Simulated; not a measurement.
# Structures of BiTe: which is lowest?

Plane-wave DFT with scalar-relativistic PAW potentials, cutoff 500 eV, Γ-centred meshes chosen by cell and gap, Gaussian smearing with energies taken to zero width. Every cell was relaxed (cell and atoms) in a run of its own, within the symmetry of its start. Functional: r2SCAN.

Relaxed structures (starts from databases or built by putting these elements on another compound's sites):
A. P6_3/mmc, 4 atoms in the computed cell, a = 4.244 Å, c = 8.546 Å; sites (symmetry × multiplicity) Bi -3m. × 2, Te -6m2 × 2; start: built
B. R-3m, 2 atoms in the computed cell, a = 4.822 Å, c = 9.891 Å; sites (symmetry × multiplicity) Bi -3m × 3, Te -3m × 3; start: database
C. P-3m1, 12 atoms in the computed cell, a = 4.444 Å, c = 25.464 Å; sites (symmetry × multiplicity) Bi 3m. × 2 + 3m. × 2 + 3m. × 2, Te 3m. × 2 + 3m. × 2 + 3m. × 2; start: database
D. Fm-3m, 2 atoms in the computed cell, a = 6.467 Å; sites (symmetry × multiplicity) Bi m-3m × 4, Te m-3m × 4; start: database
E. F-43m, 2 atoms in the computed cell, a = 7.185 Å; sites (symmetry × multiplicity) Bi -43m × 4, Te -43m × 4; start: built
F. P6_3/mmc, 4 atoms in the computed cell, a = 5.430 Å, c = 6.487 Å; sites (symmetry × multiplicity) Bi -6m2 × 2, Te -6m2 × 2; start: built

Problem. Rank them by energy. Could pressure change the order?

Solution.
```csv
structure,group,E − E(lowest) (meV/atom),V (Å³/atom),gap on mesh (eV)
C,P-3m1,0.0,36.29,0.00
B,R-3m,167,33.19,0.00
D,Fm-3m,171,33.80,0.00
A,P6_3/mmc,227,33.32,0.00
F,P6_3/mmc,366,41.41,0.00
E,F-43m,467,46.37,0.00
```

C is lowest, 167 meV/atom under B. B is denser by 3.09 Å³/atom, so pressure favours it: ΔE/ΔV, with ΔE in eV and 1 eV/Å³ = 160.2 GPa, gives about 9 GPa for equal enthalpy if both cells were rigid, a rough figure since the two compress differently. Without a dispersion term the weakly bound lowest cell is too large, so ΔV and this pressure are artefacts in part: a slight pressure closes the gap between layers first. Other structures may lie lower than all of these, and vibrations aren't counted.

Spin-orbit coupling is left out, which matters for the bands of heavy elements. For Tl, Pb and Bi spin-orbit coupling shifts energies too.

Run times: 6 timed runs behind this (r2SCAN cell relaxation; inputs of 2 to 12 atoms) needed 38 s to 9.3 min of wall time each (median 3.8 min), on one thread of Arm Neoverse V2 or Intel Xeon 6975P-C (Granite Rapids). Launch command of the longest: `dft run input.yaml --threads 1 --pin off --max-ram 3072MiB --backend cpu --events-out ev --progress --plain --runs-dir out`. The hosts were shared with other jobs. The program was a development build.
